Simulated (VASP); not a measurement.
# BaZrO3 (Pm-3m) in VASP: further runs, part 2 of 2

VASP 6.6.1. Earlier steps stand in the parts before.

## Step 3: Relaxation of cell and atoms, PBE

This run uses another cell than the first one, of 15.19 Å³/atom, 1.032 times its volume.

Input file INCAR:

```
PREC     = Accurate       # precision mode
ENCUT    = 600            # plane-wave cutoff, eV
EDIFF    = 1E-7           # SCF threshold, eV
ISMEAR   = 0              # smearing method
SIGMA    = 0.03           # smearing width, eV
LREAL    = False          # projectors in reciprocal space
LASPH    = True           # aspherical terms in the spheres
NELM     = 80             # most SCF steps
ALGO     = Normal         # electronic algorithm
ISIF     = 3              # what is computed and relaxed
LWAVE    = False          # write WAVECAR
LCHARG   = False          # write CHGCAR
GGA      = PE             # functional
IBRION   = 2              # ionic algorithm
NSW      = 90             # ionic steps
EDIFFG   = -0.005         # ionic threshold
KPAR     = 2
```

Input file KPOINTS:

```
Automatic mesh
0
Gamma
  6 6 6
```

Input file POSCAR:

```
BaZrO3                                  
1.0
    4.2351002727     -0.0000000000     -0.0000000000
   -0.0000000000      4.2351002727     -0.0000000000
    0.0000000000      0.0000000000      4.2351002727
  Ba              Zr              O             
     1     1     3
Direct
     0.0000000000000000    0.0000000000000000    0.0000000000000000
     0.5000000000000000    0.5000000000000000    0.5000000000000000
     0.0000000000000000    0.5000000000000000    0.5000000000000000
     0.5000000000000000    0.0000000000000000    0.5000000000000000
     0.5000000000000000    0.5000000000000000    0.0000000000000000
```

Potentials or basis: VASP PAW PBE potentials, release 64 (Ba_sv, Zr_sv, O).

The run is started by

```
cat potpaw_PBE.64/Ba_sv/POTCAR potpaw_PBE.64/Zr_sv/POTCAR potpaw_PBE.64/O/POTCAR > POTCAR
mpirun -np 2 vasp_std > vasp.out
```

OUTCAR:

```text
PREC = Accurate
   ENCUT = 600
   EDIFF = 1E-7
   ISMEAR = 0
   LREAL = False
   LASPH = True
   NELM = 80
   ISIF = 3
   GGA = PE
   IBRION = 2
   NSW = 90
   EDIFFG = -0.005

 ion  position               nearest neighbor table
   1  0.000  0.000  0.000-   3 2.99   4 2.99   5 2.99   3 2.99   4 2.99   3 2.99   5 2.99   3 2.99
                             4 2.99   5 2.99   4 2.99   5 2.99   2 3.67   2 3.67   2 3.67   2 3.67
   2  0.500  0.500  0.500-   3 2.12   4 2.12   5 2.12   5 2.12   4 2.12   3 2.12   1 3.67   1 3.67
                             1 3.67   1 3.67   1 3.67   1 3.67   1 3.67   1 3.67
   3  0.000  0.500  0.500-   2 2.12   2 2.12   1 2.99   1 2.99   1 2.99   1 2.99
   4  0.500  0.000  0.500-   2 2.12   2 2.12   1 2.99   1 2.99   1 2.99   1 2.99
   5  0.500  0.500  0.000-   2 2.12   2 2.12   1 2.99   1 2.99   1 2.99   1 2.99

  LATTYP: Found a simple cubic cell.
 ALAT       =     4.2351002727

  Lattice vectors:

 A1 = (   4.2351002727,   0.0000000000,   0.0000000000)
 A2 = (   0.0000000000,   4.2351002727,   0.0000000000)
 A3 = (   0.0000000000,   0.0000000000,   4.2351002727)

Analysis of symmetry for initial positions (statically):
=====================================================================
 Subroutine PRICEL returns:
 Original cell was already a primitive cell.

 Routine SETGRP: Setting up the symmetry group for a
 simple cubic supercell.

 Subroutine GETGRP returns: Found 48 space group operations
 (whereof 48 operations were pure point group operations)
 out of a pool of 48 trial point group operations.

The static configuration has the point symmetry O_h .

Analysis of symmetry for dynamics (positions and initial velocities):
=====================================================================
 Subroutine PRICEL returns:
 Original cell was already a primitive cell.

 Routine SETGRP: Setting up the symmetry group for a
 simple cubic supercell.

 Subroutine GETGRP returns: Found 48 space group operations
 (whereof 48 operations were pure point group operations)
[... 115 lines left out ...]
   NUPDOWN=      -1.0000    fix difference up-down
   EMIN   =  10.00;   EMAX   =-10.00  energy-range for DOS
   EFERMI =   0.00;   METHOD = LEGACY
   ISMEAR =     0;   SIGMA  =   0.03  broadening in eV -4-tet -1-fermi 0-gaus
   EFERMI_NEDOS =   21; number of points for ismear=-14 and -15
   IALGO  =     38    algorithm
   IMIX   =      4    mixing-type and parameters
     AMIX     =   0.40;   BMIX     =  1.00
     AMIX_MAG =   1.60;   BMIX_MAG =  1.00
  volume/ion in A,a.u.               =      15.19       102.52
  Fermi-wavevector in a.u.,A,eV,Ry     =   1.321999  2.498216 23.778649  1.747681
  Thomas-Fermi vector in A             =   2.451712
   LORBIT       =      0    0 simple, 1 ext, 2 COOP (PROOUT), +10 PAW based schemes
   GGA     = PE    functional components
   LHFCALC =     F    Hartree Fock is set to
   AEXX    =    0.0000 exact exchange contribution
   IVDW    =     0    specifies the selected vdW correction
   LEPSILON=     F    determine dielectric tensor
   LRPA    =     F    only Hartree local field effects (RPA)
 conjugate gradient relaxation of ions
 non-spin polarized calculation
 Gauss-broadening in eV      SIGMA  =   0.03
  energy-cutoff  :      600.00
  volume of cell :       75.96
 maximum number of plane-waves:      2560
 NGX is ok and might be reduce to    36
   NGX = 17   NGY = 17   NGZ = 17

--------------------------------------- Ionic step        1  -------------------------------------------

 number of electron      40.0000023 magnetization

 Free energy of the ion-electron system (eV)
  ---------------------------------------------------
  ext. energy  EPLUGINS =         0.00000000
  ---------------------------------------------------
  free energy    TOTEN  =       -41.73269032 eV

  energy without entropy =      -41.73269032  energy(sigma->0) =      -41.73269032

------------------------ aborting loop because EDIFF is reached ----------------------------------------

  FORCE on cell =-STRESS in cart. coord.  units (eV):
  Direction    XX          YY          ZZ          XY          YZ          ZX
  --------------------------------------------------------------------------------------
  -------------------------------------------------------------------------------------
  Total       -0.0265010     -0.0265010     -0.0265010      0.0000000      0.0000000     -0.0000000
  in kB       -0.5589607     -0.5589607     -0.5589607      0.0000000      0.0000000     -0.0000000
  external PRESSURE =      -0.5589607 kB  Pullay stress =       0.0000000 kB
[... 65 lines left out ...]
--------------------------------------- Ionic step        3  -------------------------------------------

 number of electron      40.0000023 magnetization

 Free energy of the ion-electron system (eV)
  ---------------------------------------------------
  ext. energy  EPLUGINS =         0.00000000
  ---------------------------------------------------
  free energy    TOTEN  =       -41.73269589 eV

  energy without entropy =      -41.73269589  energy(sigma->0) =      -41.73269589

 E-fermi :   3.8295     XC(G=0): -10.6164

 val. band max:        3.5708812246   @ k =   0.5000   0.5000   0.5000
 cond. band min:       6.6927679856   @ k =   0.0000   0.0000   0.0000
 fundamental gap:      3.1218867610
 Fermi energy:         3.8295369932

 k-point     1 :       0.0000    0.0000    0.0000
  band No.  band energies     occupation
      1     -43.6400      2.00000
      2     -21.8391      2.00000
      3     -21.7607      2.00000
      4     -21.7607      2.00000
      5     -21.7607      2.00000
      6     -12.7463      2.00000
[... 561 lines left out ...]
  FREE ENERGIE OF THE ION-ELECTRON SYSTEM (eV)
  ---------------------------------------------------
  free  energy   TOTEN  =       -41.7326958918 eV

  energy  without entropy=      -41.7326958918  energy(sigma->0) =      -41.73269589

 reached required accuracy - stopping structural energy minimisation
```

OSZICAR:

```text
N       E                     dE             d eps       ncg     rms          rms(c)
DAV:   1     0.356285660343E+03    0.35629E+03   -0.23830E+04   960   0.181E+03
DAV:   2    -0.270786004921E+02   -0.38336E+03   -0.37642E+03  1232   0.413E+02
DAV:   3    -0.488476340412E+02   -0.21769E+02   -0.21748E+02  1616   0.988E+01
[... 27 lines left out ...]
DAV:   3    -0.417326975311E+02    0.51832E-05   -0.16753E-05  1384   0.316E-02    0.576E-03
DAV:   4    -0.417326968122E+02    0.71886E-06   -0.55530E-06  1528   0.125E-02    0.445E-03
DAV:   5    -0.417326965349E+02    0.27729E-06   -0.18664E-07   896   0.291E-03    0.239E-03
DAV:   6    -0.417326959526E+02    0.58230E-06   -0.41505E-07  1104   0.340E-03    0.421E-04
DAV:   7    -0.417326958918E+02    0.60789E-07   -0.29860E-08   608   0.124E-03
   3 F= -.41732696E+02 E0= -.41732696E+02  d E =-.557453E-05
```

Wall time 36 s (2 MPI ranks of AMD EPYC 9R45 (Zen 5), shared host); peak memory 0.22 GiB.

What came out:

* Free energy: -41.7327 eV
* Relaxed volume: 15.19 Å³/atom
* Relaxed cell: a = 4.235 Å, b = 4.235 Å, c = 4.235 Å, α = 90.00°, β = 90.00°, γ = 90.00°
* Space group after relaxing (to 0.05 Å): Pm-3m (No. 221)
* Energy gained by relaxing: 0.0 meV/atom
* Ionic steps: 3
* Pressure after relaxing: 0.0 GPa
* Band gap on the k mesh: 3.12 eV, indirect (least direct gap 3.38 eV)

Final structure:
```xyz
5
Lattice="4.2345 0.0000 0.0000 0.0000 4.2345 0.0000 0.0000 0.0000 4.2345" Properties=species:S:1:pos:R:3 pbc="T T T"
Ba    0.0000    0.0000    0.0000
Zr    2.1173    2.1173    2.1173
O     0.0000    2.1173    2.1173
O     2.1173    0.0000    2.1173
O     2.1173    2.1173    0.0000
```

Caveat: spin-orbit coupling is left out, which moves the levels of the heavy elements. A k mesh can miss the band edges.

## Step 4: Relaxation of cell and atoms, r2SCAN

Input file INCAR:

```
  ALGO = Normal
  EDIFF = 1E-6
  EDIFFG = -0.01
  ENCUT = 600
  IBRION = 2
  ISIF = 3
  ISMEAR = 0
  LASPH = T
  LCHARG = F
  LMIXTAU = T
  LREAL = F
  LWAVE = F
  METAGGA = R2SCAN
  NELM = 80
  NSW = 90
  PREC = Accurate
  SIGMA = 0.03
```

Input file KPOINTS:

```
k-points
0
Gamma
  6 6 6
```

Input file POSCAR:

```
BaZrO3
1.0
    4.1913400000      0.0000000000      0.0000000000
    0.0000000000      4.1913400000      0.0000000000
    0.0000000000      0.0000000000      4.1913400000
Ba Zr O
1 1 3
Direct
    0.0000000000      0.0000000000      0.0000000000
    0.5000000000      0.5000000000      0.5000000000
    0.0000000000      0.5000000000      0.5000000000
    0.5000000000      0.0000000000      0.5000000000
    0.5000000000      0.5000000000      0.0000000000
```

Potentials or basis: VASP PAW PBE potentials, release 64 (Ba_sv, Zr_sv, O).

The run is started by

```
cat potpaw_PBE.64/Ba_sv/POTCAR potpaw_PBE.64/Zr_sv/POTCAR potpaw_PBE.64/O/POTCAR > POTCAR
mpirun -np 1 vasp_std > vasp.out
```

OUTCAR:

```text
EDIFF = 1E-6
   EDIFFG = -0.01
   ENCUT = 600
   IBRION = 2
   ISIF = 3
   ISMEAR = 0
   LASPH = T
   LREAL = F
   METAGGA = R2SCAN
   NELM = 80
   NSW = 90
   PREC = Accurate

 ion  position               nearest neighbor table
   1  0.000  0.000  0.000-   3 2.96   4 2.96   5 2.96   3 2.96   4 2.96   3 2.96   5 2.96   3 2.96
                             4 2.96   5 2.96   4 2.96   5 2.96   2 3.63   2 3.63   2 3.63   2 3.63
   2  0.500  0.500  0.500-   3 2.10   4 2.10   5 2.10   5 2.10   4 2.10   3 2.10   1 3.63   1 3.63
                             1 3.63   1 3.63   1 3.63   1 3.63   1 3.63   1 3.63
   3  0.000  0.500  0.500-   2 2.10   2 2.10   1 2.96   1 2.96   1 2.96   1 2.96
   4  0.500  0.000  0.500-   2 2.10   2 2.10   1 2.96   1 2.96   1 2.96   1 2.96
   5  0.500  0.500  0.000-   2 2.10   2 2.10   1 2.96   1 2.96   1 2.96   1 2.96

  LATTYP: Found a simple cubic cell.
 ALAT       =     4.1913400000

  Lattice vectors:

[... 190 lines left out ...]
  Total        1.2135024      1.2135024      1.2135024     -0.0000000      0.0000000     -0.0000000
  in kB       26.4053872     26.4053872     26.4053872     -0.0000000      0.0000000     -0.0000000
  external PRESSURE =      26.4053872 kB  Pullay stress =       0.0000000 kB
[... 65 lines left out ...]
--------------------------------------- Ionic step        3  -------------------------------------------

 number of electron      40.0000018 magnetization

 Free energy of the ion-electron system (eV)
  ---------------------------------------------------
  ext. energy  EPLUGINS =         0.00000000
  ---------------------------------------------------
  free energy    TOTEN  =       -85.11287763 eV

  energy without entropy =      -85.11287763  energy(sigma->0) =      -85.11287763

 E-fermi :   3.6717     XC(G=0): -11.3076

 val. band max:        3.3773611485   @ k =   0.5000   0.5000   0.5000
 cond. band min:       7.0433818707   @ k =   0.0000   0.0000   0.0000
 fundamental gap:      3.6660207222
 Fermi energy:         3.6716928610

 k-point     1 :       0.0000    0.0000    0.0000
  band No.  band energies     occupation
      1     -45.2327      2.00000
      2     -22.6683      2.00000
      3     -22.6552      2.00000
      4     -22.6552      2.00000
      5     -22.6552      2.00000
      6     -13.9393      2.00000
[... 561 lines left out ...]
  FREE ENERGIE OF THE ION-ELECTRON SYSTEM (eV)
  ---------------------------------------------------
  free  energy   TOTEN  =       -85.1128776288 eV

  energy  without entropy=      -85.1128776288  energy(sigma->0) =      -85.11287763

 reached required accuracy - stopping structural energy minimisation
```

CONTCAR:

```text
BaZrO3
   1.00000000000000
     4.2125610428199334   -0.0000000000000000   -0.0000000000000000
    -0.0000000000000000    4.2125610428199334   -0.0000000000000000
     0.0000000000000000    0.0000000000000000    4.2125610428199334
  Ba              Zr              O
     1     1     3
Direct
     0.0000000000000000    0.0000000000000000    0.0000000000000000
     0.5000000000000000    0.5000000000000000    0.5000000000000000
     0.0000000000000000    0.5000000000000000    0.5000000000000000
     0.5000000000000000    0.0000000000000000    0.5000000000000000
     0.5000000000000000    0.5000000000000000    0.0000000000000000

  0.00000000E+00  0.00000000E+00  0.00000000E+00
  0.00000000E+00  0.00000000E+00  0.00000000E+00
  0.00000000E+00  0.00000000E+00  0.00000000E+00
  0.00000000E+00  0.00000000E+00  0.00000000E+00
  0.00000000E+00  0.00000000E+00  0.00000000E+00
```

Run time: 4.1 min. Hardware: 1 thread of Intel Xeon Platinum 8559C (Emerald Rapids), shared host; peak memory 0.24 GiB.

Results:

| Property | Result |
| --- | --- |
| Free energy | -85.1129 eV |
| Relaxed volume | 14.95 Å³/atom |
| Relaxed cell | a = 4.213 Å, b = 4.213 Å, c = 4.213 Å, α = 90.00°, β = 90.00°, γ = 90.00° |
| Space group after relaxing (to 0.05 Å) | Pm-3m (No. 221) |
| Energy gained by relaxing | 1.8 meV/atom |
| Ionic steps | 3 |
| Pressure after relaxing | -0.1 GPa |
| Band gap on the k mesh | 3.67 eV, indirect (least direct gap 3.93 eV) |

Step by step:
```csv
step,energy change (eV),largest force (eV/Å),pressure (GPa),volume (Å³)
1,0.0000,0.0000,2.64,73.63
2,0.0057,0.0000,-3.08,76.25
3,-0.0088,0.0000,-0.08,74.75
```

Final structure:
```
Ba Zr O
1.0
     4.21256    0.00000    0.00000
     0.00000    4.21256    0.00000
     0.00000    0.00000    4.21256
Ba Zr O
1 1 3
Cartesian
  0.0000 0.0000 0.0000
  2.1063 2.1063 2.1063
  0.0000 2.1063 2.1063
  2.1063 0.0000 2.1063
  2.1063 2.1063 0.0000
```

Caveat: the PAW data sets were made with another functional, which shifts forces and pressure a little; spin-orbit coupling is left out, which moves the levels of the heavy elements. Zero-point motion and thermal expansion aren't in these numbers.

## Step 5: Relaxation of cell and atoms, r2SCAN

This run uses another cell than the first one, of 14.95 Å³/atom, 1.015 times its volume.

INCAR, as its differences from that of step 4:

```diff
@@ -1,4 +1,4 @@
   ALGO = Normal
-  EDIFF = 1E-6
-  EDIFFG = -0.01
+  EDIFF = 1E-7
+  EDIFFG = -0.005
   ENCUT = 600
```

KPOINTS is that of step 4.

Input file POSCAR:

```
BaZrO3                                  
1.0
    4.2125610428     -0.0000000000     -0.0000000000
   -0.0000000000      4.2125610428     -0.0000000000
    0.0000000000      0.0000000000      4.2125610428
  Ba              Zr              O             
     1     1     3
Direct
     0.0000000000000000    0.0000000000000000    0.0000000000000000
     0.5000000000000000    0.5000000000000000    0.5000000000000000
     0.0000000000000000    0.5000000000000000    0.5000000000000000
     0.5000000000000000    0.0000000000000000    0.5000000000000000
     0.5000000000000000    0.5000000000000000    0.0000000000000000
```

The run is started by

```
cat potpaw_PBE.64/Ba_sv/POTCAR potpaw_PBE.64/Zr_sv/POTCAR potpaw_PBE.64/O/POTCAR > POTCAR
mpirun -np 1 vasp_std > vasp.out
```

Run time: 6.1 min. Hardware: 1 thread of Intel Xeon Platinum 8559C (Emerald Rapids), shared host; peak memory 0.25 GiB.

It converged, with:

```
Free energy                            : -85.1151 eV
Relaxed volume                         : 14.95 Å³/atom
Relaxed cell                           : a = 4.213 Å, b = 4.213 Å, c = 4.213 Å, α = 90.00°, β = 90.00°, γ = 90.00°
Space group after relaxing (to 0.05 Å) : Pm-3m (No. 221)
Energy gained by relaxing              : 0.0 meV/atom
Ionic steps                            : 5
Pressure after relaxing                : 0.0 GPa
Band gap on the k mesh                 : 3.67 eV, indirect (least direct gap 3.93 eV)
```

Final structure:
```
CELL_PARAMETERS angstrom
4.21284 0.00000 0.00000
0.00000 4.21284 0.00000
0.00000 0.00000 4.21284
ATOMIC_POSITIONS crystal
Ba 0.00000 0.00000 0.00000
Zr 0.50000 0.50000 0.50000
O 0.00000 0.50000 0.50000
O 0.50000 0.00000 0.50000
O 0.50000 0.50000 0.00000
```

Levels at points of the mesh, in eV from the valence-band top:
```tsv
k point	band 17	band 18	band 19	band 20	band 21	band 22	band 23	band 24
(0.00, 0.00, 0.00)	-0.99	-0.26	-0.26	-0.26	3.67	3.67	3.67	5.15
(0.50, 0.00, 0.00)	-1.71	-1.65	-0.50	-0.50	4.09	6.12	6.12	6.91
(0.50, 0.50, 0.00)	-0.94	-0.94	-0.86	-0.07	6.09	6.09	6.90	7.05
(0.50, 0.50, 0.50)	-2.55	0.00	0.00	0.00	6.56	6.56	6.56	7.41
```

Caveat: the PAW data sets were made with another functional, which shifts forces and pressure a little; spin-orbit coupling is left out, which moves the levels of the heavy elements. A k mesh can miss the band edges.

## Step 6: Relaxation of cell and atoms, LDA

Input file INCAR:

```
SYSTEM = BaZrO3
PREC = Accurate ; ENCUT = 600
EDIFF = 1E-6 ; ISMEAR = 0
SIGMA = 0.03 ; LREAL = .FALSE.
LASPH = .TRUE. ; NELM = 80
ALGO = Normal ; ISIF = 3
LWAVE = .FALSE. ; LCHARG = .FALSE.
GGA = CA ; IBRION = 2
NSW = 90 ; EDIFFG = -0.01
KPAR = 2
```

Input file KPOINTS:

```
regular mesh
0
G
  6 6 6
  0 0 0
```

Input file POSCAR:

```
BaZrO3
1.0
    4.1913400000      0.0000000000      0.0000000000
    0.0000000000      4.1913400000      0.0000000000
    0.0000000000      0.0000000000      4.1913400000
Ba Zr O
1 1 3
Direct
    0.0000000000      0.0000000000      0.0000000000
    0.5000000000      0.5000000000      0.5000000000
    0.0000000000      0.5000000000      0.5000000000
    0.5000000000      0.0000000000      0.5000000000
    0.5000000000      0.5000000000      0.0000000000
```

Potentials or basis: VASP PAW LDA potentials, release 64 (Ba_sv, Zr_sv, O).

The run is started by

```
cat potpaw_LDA.64/Ba_sv/POTCAR potpaw_LDA.64/Zr_sv/POTCAR potpaw_LDA.64/O/POTCAR > POTCAR
mpirun -np 2 vasp_std > vasp.out
```

Run time: 34 s. Hardware: 2 MPI ranks of AMD EPYC 9R45 (Zen 5), shared host; peak memory 0.18 GiB.

Results (log left out):

```
Free energy                            : -45.7518 eV
Relaxed volume                         : 14.38 Å³/atom
Relaxed cell                           : a = 4.158 Å, b = 4.158 Å, c = 4.158 Å, α = 90.00°, β = 90.00°, γ = 90.00°
Space group after relaxing (to 0.05 Å) : Pm-3m (No. 221)
Energy gained by relaxing              : 4.5 meV/atom
Ionic steps                            : 3
Pressure after relaxing                : 0.0 GPa
Band gap on the k mesh                 : 3.12 eV, indirect (least direct gap 3.31 eV)
```

Step by step:
```tsv
step	energy change (eV)	largest force (eV/Å)	pressure (GPa)	volume (Å³)
1	0.0000	0.0000	-4.00	73.63
2	0.0125	0.0000	5.51	69.78
3	-0.0224	0.0000	-0.03	71.88
```

Final structure:
```
Ba Zr O
1.0
     4.15793    0.00000    0.00000
     0.00000    4.15793    0.00000
     0.00000    0.00000    4.15793
Ba Zr O
1 1 3
Direct
  0.00000 0.00000 0.00000
  0.50000 0.50000 0.50000
  0.00000 0.50000 0.50000
  0.50000 0.00000 0.50000
  0.50000 0.50000 0.00000
```

Levels at points of the mesh, in eV from the valence-band top:
```csv
k point,band 17,band 18,band 19,band 20,band 21,band 22,band 23,band 24
"(0.00, 0.00, 0.00)",-1.04,-0.19,-0.19,-0.19,3.12,3.12,3.12,4.54
"(0.50, 0.00, 0.00)",-1.80,-1.80,-0.41,-0.41,3.60,5.81,5.81,6.42
"(0.50, 0.50, 0.00)",-0.93,-0.93,-0.72,-0.08,5.78,5.78,6.53,6.62
"(0.50, 0.50, 0.50)",-2.57,0.00,0.00,0.00,6.01,6.01,6.01,7.18
```

Caveat: spin-orbit coupling is left out, which moves the levels of the heavy elements. Zero-point motion and thermal expansion aren't in these numbers.

## Step 7: Overview

| level | potentials or basis | gap on the mesh (eV) | pressure (GPa) | relaxed volume (Å³/atom) |
| --- | --- | --- | --- | --- |
| PBE | VASP PAW PBE potentials, release 64 (Ba_sv, Zr_sv, O) | 3.12 | 0.0 | 15.19 |
| r2SCAN | VASP PAW PBE potentials, release 64 (Ba_sv, Zr_sv, O) | 3.67 | 0.0 | 14.95 |
| LDA | VASP PAW LDA potentials, release 64 (Ba_sv, Zr_sv, O) | 3.12 | 0.0 | 14.38 |

Alike in all rows: task relaxation of cell and atoms; no spin polarisation; cell relaxed; k mesh 6 × 6 × 6; cutoff (eV) 600; smearing gaussian 0.03 eV.

Caveats: spin-orbit coupling is left out, which moves the levels of the heavy elements; the PAW data sets were made with another functional, which shifts forces and pressure a little (some runs).

Total energies depend on the potentials used, so only differences within one code and one set of settings carry meaning.
